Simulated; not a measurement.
Input and command of a calculation (plane waves; scalar-relativistic PAW potentials unless the input names others):

```yaml
crystal:
  lattice:
    - [3.169, 0.0, 0.0]
    - [-1.5845, 2.7444345046, 0.0]
    - [0.0, 0.0, 12.324]
  atoms:
    - { symbol: Mo, position: [0.3333333333, 0.6666666667, 0.25] }
    - { symbol: Mo, position: [0.6666666667, 0.3333333333, 0.75] }
    - { symbol: S, position: [0.3333333333, 0.6666666667, 0.623] }
    - { symbol: S, position: [0.6666666667, 0.3333333333, 0.123] }
    - { symbol: S, position: [0.3333333333, 0.6666666667, 0.877] }
    - { symbol: S, position: [0.6666666667, 0.3333333333, 0.377] }
basis:
  ecutwfc: 420
kpoints:
  mp_grid: { grid: [12, 11, 5] }
hamiltonian:
  xc: pbe
  dispersion: d3bj
scf:
  occupations: { method: gaussian, width: 0.02 }
  max_iter: 60
output:
  forces: true
  eigenvalues: true
  stress: true
relax:
  adjacent_minimum: "off"
  f_tol: 0.01
  max_steps: 40
```

```bash
dft run input.yaml --threads 1 --pin off --max-ram 2560MiB --backend cpu --events-out ev --progress --plain --runs-dir out
```

Abridged log:
```
Warning: crystal.symmetry: narrowed to the stabiliser of the k-point mesh — unitary ops 24 → 4; excluded 20 operations that carry a point of the 12×11×5 mesh (shift [0, 0, 0]) off the mesh (the run samples exactly the mesh kpoints.mp_grid names, as under crystal.symmetry.detect: false, and its converged state has the mesh's symmetry, not the crystal's; ε∞, the Born charges and the force constants of a linear response (`dielectric:` by the response, `phonons.method: dfpt`) are averaged over those of the crystal's operations that the state keeps within a tolerance, where `mesh_tensors`, `unavera ...
Warning: output.stress: scf.convergence.dr2_threshold = 1e-7 eV (the SCF's general default) is looser than the 6e-10 eV advised for a printed stress (1e-10 eV for each atom of the cell: 6). ...
Basis set: ecut = 420 eV, 2081 PW (Γ), exchange–correlation on 48×48×180 points (8 copies of the dense FFT grid, shifted against one another)
Bands: 32, of which v1, the nominal top of the filled ones, is band 26 counted from 1 (25 counted from 0)
Symmetry: 4 space group operations
k-points: 201 of 660
SCF iter   1: F=—  HF=-13528.068824 eV  |F-HF|=—  |Δ(HF+E_count)|=         —  Δρ=5.48e-3  dr2=7.54e-3  ethr=1.77e-3  ⟨swp⟩=7.1  Hψ=28670  notcnv=0
SCF iter   2: F=—  HF=-13528.077560 eV  |F-HF|=—  |Δ(HF+E_count)|=   8.74e-3  Δρ=3.13e-3  dr2=2.38e-3  ethr=1.45e-5  ⟨swp⟩=2.0  Hψ=12543  notcnv=0  defer=295
SCF iter   3: F=—  HF=-13528.082457 eV  |F-HF|=—  |Δ(HF+E_count)|=   4.90e-3  Δρ=5.48e-4  dr2=7.64e-4  ethr=4.57e-6  ⟨swp⟩=2.0  Hψ=10118  notcnv=0  defer=295
SCF iter   4: F=—  HF=-13528.082380 eV  |F-HF|=—  |Δ(HF+E_count)|=   7.69e-5  Δρ=1.17e-4  dr2=1.11e-5  ethr=1.47e-6  ⟨swp⟩=2.0  Hψ=8225  notcnv=0  defer=295
SCF iter   5: F=-13528.082393 eV  HF=-13528.082391 eV  |F-HF|=1.23e-6  |Δ(HF+E_count)|=   1.13e-5  Δρ=4.68e-5  dr2=1.93e-6  ethr=2.14e-8  ⟨swp⟩=2.0  Hψ=8638  notcnv=0  defer=295
SCF iter   6: F=-13528.082393 eV  HF=-13528.082393 eV  |F-HF|=2.25e-8  |Δ(HF+E_count)|=   1.83e-6  Δρ=8.27e-6  dr2=8.90e-8  ethr=3.70e-9  ⟨swp⟩=6.7  Hψ=25732  notcnv=0
SCF 1 converged in 6 iterations: F = -13528.082393 eV  dr2 = 8.90e-8
relax step   1: F+E_penalty+E_count = -13528.08239324 eV  Δ(F+E_penalty+E_count) = +0.000e0 eV  max|allowed force component| = 6.195e-2 eV/Å  Δτ_max = 0.0000 Å  (6 SCF iters, dr2 threshold 2.50e-6 eV, accepted)
Initial density: handed on by an earlier stage of this run
Initial wavefunctions: those handed on with the density
SCF iter   1: F=—  HF=-13528.082614 eV  |F-HF|=—  |Δ(HF+E_count)|=         —  Δρ=3.52e-4  dr2=1.20e-4  ethr=2.29e-7  ⟨swp⟩=2.0  Hψ=20696  notcnv=0  defer=298
SCF iter   2: F=—  HF=-13528.082707 eV  |F-HF|=—  |Δ(HF+E_count)|=   9.26e-5  Δρ=1.77e-4  dr2=3.02e-5  ethr=2.29e-7  ⟨swp⟩=2.0  Hψ=8301  notcnv=0  defer=298
SCF iter   3: F=—  HF=-13528.082701 eV  |F-HF|=—  |Δ(HF+E_count)|=   5.98e-6  Δρ=9.19e-5  dr2=1.04e-5  ethr=5.80e-8  ⟨swp⟩=2.1  Hψ=8512  notcnv=0  defer=298
SCF iter   4: F=—  HF=-13528.082699 eV  |F-HF|=—  |Δ(HF+E_count)|=   1.90e-6  Δρ=1.60e-5  dr2=4.92e-7  ethr=2.00e-8  ⟨swp⟩=2.0  Hψ=8753  notcnv=0  defer=298
SCF iter   5: F=-13528.082699 eV  HF=-13528.082699 eV  |F-HF|=6.18e-9  |Δ(HF+E_count)|=   4.34e-8  Δρ=3.95e-6  dr2=2.90e-8  ethr=4.61e-10  ⟨swp⟩=7.8  Hψ=24644  notcnv=0
SCF 2 converged in 5 iterations: F = -13528.082699 eV  dr2 = 2.90e-8
relax step   2: F+E_penalty+E_count = -13528.08269871 eV  Δ(F+E_penalty+E_count) = -3.055e-4 eV  max|allowed force component| = 2.996e-2 eV/Å  Δτ_max = 0.0047 Å  (5 SCF iters, dr2 threshold 2.40e-7 eV, accepted)
SCF iter   1: F=—  HF=-13528.082675 eV  |F-HF|=—  |Δ(HF+E_count)|=         —  Δρ=1.15e-4  dr2=1.27e-5  ethr=2.43e-7  ⟨swp⟩=2.3  Hψ=14656  notcnv=0  defer=257
SCF iter   2: F=—  HF=-13528.082792 eV  |F-HF|=—  |Δ(HF+E_count)|=   1.17e-4  Δρ=5.83e-5  dr2=3.15e-6  ethr=2.44e-8  ⟨swp⟩=1.6  Hψ=9116  notcnv=0  defer=259
SCF iter   3: F=—  HF=-13528.082791 eV  |F-HF|=—  |Δ(HF+E_count)|=   6.56e-7  Δρ=2.89e-5  dr2=1.05e-6  ethr=6.06e-9  ⟨swp⟩=2.0  Hψ=8321  notcnv=0  defer=259
SCF iter   4: F=-13528.082791 eV  HF=-13528.082791 eV  |F-HF|=4.44e-9  |Δ(HF+E_count)|=   1.90e-7  Δρ=5.14e-6  dr2=3.57e-8  ethr=1.92e-10  ⟨swp⟩=6.5  Hψ=28927  notcnv=0
SCF 3 converged in 4 iterations: F = -13528.082791 eV  dr2 = 3.57e-8
relax step   3: F+E_penalty+E_count = -13528.08279093 eV  Δ(F+E_penalty+E_count) = -9.221e-5 eV  max|allowed force component| = 1.902e-5 eV/Å  Δτ_max = 0.0015 Å  (4 SCF iters, accepted)
SCF converged after 4 iterations
Free energy (F): -13528.082791 eV
Harris-Foulkes:  -13528.082791 eV  (|F-HF|=4.44e-9)
Internal energy: -13528.082791 eV  (E = F + TS)
E sigma→0 (E₀):  -13528.082791 eV
Fermi energy:    11.344116 eV
  E_disp       = -2.541131  (pairwise vdW)
--- Forces (eV/Å), atoms counted from 1 ---
  atom   1  Mo    -0.00000172    -0.00000174     0.00000000
  atom   2  Mo     0.00000172     0.00000174     0.00000000
  atom   3  S     -0.00000078    -0.00000078    -0.00001902
  atom   4  S      0.00000078     0.00000078    -0.00001902
  atom   5  S     -0.00000078    -0.00000078     0.00001902
  atom   6  S      0.00000078     0.00000078     0.00001902
--- Stress (GPa, compression-positive) ---
       -1.865300       0.000007       0.000000
        0.000007      -1.865816       0.000000
        0.000000       0.000000      -1.078383
  P = ⅓ Tr σ = -1.6032 GPa (-16.032 kbar)
--- Relaxed structure (3 steps of the walk, 3 accepted, 0 SCFs on fresh bases) ---
  F+E_penalty+E_count = -13528.08279093 eV   max|allowed force component| = 1.902e-5 eV/Å
  atoms:
    - { symbol: Mo, position: [0.33333252, 0.66666622, 0.24999999] }
    - { symbol: Mo, position: [0.66666747, 0.33333377, 0.75] }
    - { symbol: S, position: [0.33333372, 0.66666679, 0.62326026] }
    - { symbol: S, position: [0.66666627, 0.33333320, 0.12326026] }
    - { symbol: S, position: [0.33333372, 0.66666679, 0.87673973] }
    - { symbol: S, position: [0.66666627, 0.33333320, 0.37673973] }
```

One setting here is unusual or wrong in general: a mesh that breaks the symmetry (kpoints.mp_grid.grid: [12, 12, 4] → [12, 11, 5]). For this cell it did little harm to the result: the run converged in 15 SCF iterations over all its steps (reference: 15) with an energy at zero smearing within 0.01 meV/atom of the reference's, pressure -1.60 GPa, largest force 0.000 eV/Å, gap on the mesh 0.88 eV. The program drops the symmetry operations that the mesh breaks, which leaves more k-points to solve, 201 here. A reference run from the same start on usual settings converged, and the end of its own relaxation has pressure -1.60 GPa, largest force 0.000 eV/Å, gap on the mesh 0.89 eV (its cell was held, or driven to that pressure on purpose).

The run took 92 s on 1 thread of Arm Neoverse V1, on a shared host, peak memory 0.71 GiB.